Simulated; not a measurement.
## BeZn17O18: frames of a relaxation, Be_Zn, charge +0, atoms relaxed at the host's cell

All numbers are calculated (PBE, no spin polarisation, no spin-orbit coupling; PAW set soft_2, 420 eV, k-mesh 2×2×2 shifted by half a step), not measured.

Positions in Å and forces in eV/Å; free energies count from the last frame.

```
36
Lattice="0.000 -5.680 -5.293 -4.919 2.840 -5.293 4.919 2.840 -5.293" Properties=species:S:1:pos:R:3:forces:R:3 pbc="T T T" step=1 dE=1.320eV
Be    0.000   -1.893   -2.643    0.000    0.000    0.031
Zn   -1.640    0.947   -2.643    0.064   -0.026    0.024
Zn   -1.640    0.947   -7.937   -0.055   -0.043    0.024
Zn    1.640    0.947   -7.937    0.055   -0.043    0.024
Zn    1.640    0.947   -2.643   -0.064   -0.026    0.024
Zn   -3.279   -1.893   -7.937    0.009    0.069    0.024
Zn    0.000   -1.893   -7.937    0.000    0.000    0.013
Zn    0.000    3.787   -7.937    0.000    0.000    0.029
Zn    3.279   -1.893   -7.937   -0.009    0.069    0.024
Zn   -1.640   -0.947   -5.290    0.058   -0.034    0.012
Zn   -3.279    1.893   -5.290    0.001    0.001   -0.079
Zn    1.640   -0.947   -5.290   -0.058   -0.034    0.012
Zn    0.000    1.893  -10.583    0.000   -0.001   -0.079
Zn    0.000    1.893   -5.290    0.000   -0.008    0.010
Zn    0.000   -3.787   -5.290    0.000    0.067    0.012
Zn   -1.640   -0.947  -10.583   -0.007    0.004    0.010
Zn    3.279    1.893   -5.290   -0.001    0.001   -0.079
Zn    1.640   -0.947  -10.583    0.007    0.004    0.010
O     0.000    3.787  -11.223    0.000    0.000   -2.066
O     3.279   -1.893  -11.223   -0.004    0.003    0.009
O    -1.640    0.947   -5.930    0.004    0.002    0.009
O     1.640    0.947   -5.930   -0.004    0.002    0.009
O    -3.279   -1.893  -11.223    0.004    0.003    0.009
O     1.640    0.947  -11.223    0.000   -0.005    0.009
O     0.000   -1.893   -5.930    0.000    0.000   -0.027
O     0.000   -1.893  -11.223    0.000    0.000   -0.019
O    -1.640    0.947  -11.223    0.000   -0.005    0.009
O     3.279    1.893   -8.576    1.742   -1.006    0.685
O     1.640   -0.947  -13.870   -0.015   -0.008   -0.011
O    -3.279    1.893   -8.576   -1.742   -1.006    0.685
O     0.000    1.893   -8.576    0.000    0.017   -0.011
O     0.000   -3.787   -8.576    0.000    0.007   -0.004
O     0.000    1.893  -13.870    0.000    2.012    0.685
O    -1.640   -0.947   -8.576    0.006   -0.004   -0.004
O    -1.640   -0.947  -13.870    0.015   -0.008   -0.011
O     1.640   -0.947   -8.576   -0.006   -0.004   -0.004
```

```
36
Lattice="0.000 -5.680 -5.293 -4.919 2.840 -5.293 4.919 2.840 -5.293" Properties=species:S:1:pos:R:3:forces:R:3 pbc="T T T" step=2 dE=0.324eV
Be    0.000   -1.893   -2.641    0.000    0.000    0.129
Zn   -1.631    0.918   -2.646    0.104    0.037    0.028
Zn   -1.669    0.954   -7.939   -0.020   -0.109    0.028
Zn    1.669    0.954   -7.939    0.020   -0.109    0.028
Zn    1.631    0.918   -2.646   -0.104    0.037    0.028
Zn   -3.300   -1.872   -7.939    0.084    0.071    0.028
Zn    0.000   -1.893   -7.938    0.000    0.000    0.039
Zn    0.000    3.787   -7.949    0.000    0.000    0.098
Zn    3.300   -1.872   -7.939   -0.084    0.071    0.028
Zn   -1.626   -0.955   -5.249    0.064   -0.037   -0.046
Zn   -3.301    1.881   -5.318    0.014    0.008   -0.083
Zn    1.626   -0.955   -5.249   -0.064   -0.037   -0.046
Zn    0.000    1.918  -10.611    0.000   -0.016   -0.083
Zn    0.000    1.889   -5.294    0.000    0.007    0.024
Zn    0.000   -3.771   -5.249    0.000    0.074   -0.046
Zn   -1.643   -0.945  -10.587    0.006   -0.003    0.024
Zn    3.301    1.881   -5.318   -0.014    0.008   -0.083
Zn    1.643   -0.945  -10.587   -0.006   -0.003    0.024
O     0.000    3.787  -11.369    0.000    0.000   -1.193
O     3.292   -1.891  -11.219   -0.019   -0.002    0.042
O    -1.644    0.935   -5.926    0.008    0.018    0.042
O     1.644    0.935   -5.926   -0.008    0.018    0.042
O    -3.292   -1.891  -11.219    0.019   -0.002    0.042
O     1.648    0.956  -11.219   -0.012   -0.016    0.042
O     0.000   -1.893   -5.928    0.000    0.000   -0.078
O     0.000   -1.893  -11.231    0.000    0.000   -0.040
O    -1.648    0.956  -11.219    0.012   -0.016    0.042
O     3.394    1.827   -8.521    1.023   -0.591    0.376
O     1.646   -0.943  -13.883   -0.073   -0.042   -0.025
O    -3.394    1.827   -8.521   -1.023   -0.591    0.376
O     0.000    1.886   -8.590    0.000    0.084   -0.025
O     0.000   -3.793   -8.577    0.000    0.019   -0.038
O     0.000    2.026  -13.814    0.000    1.182    0.376
O    -1.645   -0.944   -8.577    0.017   -0.010   -0.038
O    -1.646   -0.943  -13.883    0.073   -0.042   -0.025
O     1.645   -0.944   -8.577   -0.017   -0.010   -0.038
```

```
36
Lattice="0.000 -5.680 -5.293 -4.919 2.840 -5.293 4.919 2.840 -5.293" Properties=species:S:1:pos:R:3:forces:R:3 pbc="T T T" step=6 dE=0.000eV
Be    0.000   -1.893   -2.618    0.000    0.000    0.023
Zn   -1.610    0.903   -2.645   -0.002    0.003    0.001
Zn   -1.692    0.943   -7.938    0.003    0.000    0.001
Zn    1.692    0.943   -7.938   -0.003    0.000    0.001
Zn    1.610    0.903   -2.645    0.002    0.003    0.001
Zn   -3.302   -1.846   -7.938    0.001   -0.003    0.001
Zn    0.000   -1.893   -7.946    0.000    0.000   -0.012
Zn    0.000    3.787   -7.943    0.000    0.000   -0.005
Zn    3.302   -1.846   -7.938   -0.001   -0.003    0.001
Zn   -1.604   -0.968   -5.219    0.001   -0.001    0.010
Zn   -3.316    1.872   -5.345   -0.009   -0.005   -0.010
Zn    1.604   -0.968   -5.219   -0.001   -0.001    0.010
Zn    0.000    1.935  -10.638    0.000    0.011   -0.010
Zn    0.000    1.888   -5.303    0.000   -0.006    0.008
Zn    0.000   -3.745   -5.219    0.000    0.001    0.010
Zn   -1.644   -0.944  -10.596   -0.005    0.003    0.008
Zn    3.316    1.872   -5.345    0.009   -0.005   -0.010
Zn    1.644   -0.944  -10.596    0.005    0.003    0.008
O     0.000    3.787  -11.481    0.000    0.000    0.016
O     3.302   -1.887  -11.210   -0.001   -0.002   -0.006
O    -1.645    0.924   -5.917   -0.001    0.001   -0.006
O     1.645    0.924   -5.917    0.001    0.001   -0.006
O    -3.302   -1.887  -11.210    0.001   -0.002   -0.006
O     1.657    0.963  -11.210   -0.002    0.000   -0.006
O     0.000   -1.893   -5.950    0.000    0.000    0.002
O     0.000   -1.893  -11.233    0.000    0.000   -0.018
O    -1.657    0.963  -11.210    0.002    0.000   -0.006
O     3.490    1.772   -8.475    0.001   -0.001   -0.009
O     1.644   -0.944  -13.893    0.002    0.001    0.003
O    -3.490    1.772   -8.475   -0.001   -0.001   -0.009
O     0.000    1.888   -8.600    0.000   -0.003    0.003
O     0.000   -3.791   -8.590    0.000    0.001    0.006
O     0.000    2.137  -13.768    0.000    0.001   -0.009
O    -1.644   -0.944   -8.590    0.001    0.000    0.006
O    -1.644   -0.944  -13.893   -0.002    0.001    0.003
O     1.644   -0.944   -8.590   -0.001    0.000    0.006
```

Cost: 4 timed runs behind this (inputs of 4 to 36 atoms) took 1.8 to 32 s of wall time each, on 8 threads of Arm Neoverse V1. For example: PBE single point (36 atoms), 5 s; PBE cell relaxation (4 atoms), 7 s; PBE relaxation (36 atoms), 32 s. Launch command: `dft run input.yaml --threads 8 --pin off --max-ram 16384MiB --backend cpu --events-out ev --progress --plain --runs-dir out`. Each time covers all that its run computed. The machines were shared, and the program was a development build.
